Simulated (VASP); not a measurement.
Runs of VASP 6.6.1 on SrSi3Au. The structure is tetragonal, space group I4mm (No. 107). Conventional cell: a = 4.428 Å, b = 4.428 Å, c = 9.910 Å, α = 90.00°, β = 90.00°, γ = 90.00°. Around Au (site symmetry 4mm) lie 5 Si at 2.52 to 2.53 Å. Sr (site symmetry 4mm) is surrounded by 13 Si at 3.27 to 3.76 Å and 5 Au at 3.40 to 3.63 Å. Si (site symmetry 2mm) is surrounded by 2 Au at 2.53 Å and 2 Si at 2.53 Å. Around Si (site symmetry 4mm) lie 1 Au at 2.52 Å and 4 Si at 2.53 Å. The cell is a database's computed one.

```csv
task,potentials or basis,cell,cutoff (eV),smearing,gap on the mesh (eV),pressure (GPa),relaxed volume (Å³/atom),largest force (eV/Å)
relaxation of cell and atoms,"VASP PAW PBE potentials, release 64 (Au_GW, Sr_sv_GW, Si_GW)",relaxed,630,fermi-dirac 0.05 eV,none,0.0,19.70,0.01
relaxation of cell and atoms,"VASP PAW PBE potentials, release 64 (Au, Sr_sv, Si)",relaxed,600,fermi-dirac 0.05 eV,none,0.0,19.72,0.01
relaxation of cell and atoms,"VASP PAW PBE potentials, release 64 (Au_sv_GW, Sr_sv_GW, Si_GW)",relaxed,680,fermi-dirac 0.05 eV,none,0.0,19.70,0.01
single point,"VASP PAW PBE potentials, release 64 (Au, Sr_sv, Si)",as given,520,gaussian 0.015 eV,none,(a),-,0.10
```

Alike in all rows: level PBE; no spin polarisation; k mesh 9 × 9 × 9.

Fill in the values left out.

(a) 1.2.

A k mesh can miss the band edges, and the runs leave out spin-orbit coupling on Au, Sr.

A gap of «none» marks a metal or a gap under the smearing width.

The runs don't all hold the same shells in valence.

Wall time of the runs with 5 atoms in the input: PBE single point, 3.6 min; PBE cell relaxation (3 runs), 7.6 to 23 min each. They ran on one MPI rank of AMD EPYC 9R45 (Zen 5). Launch command: `mpirun -np 1 vasp_std > vasp.out`. Each time covers all that its run computed. The hosts were shared with other jobs.
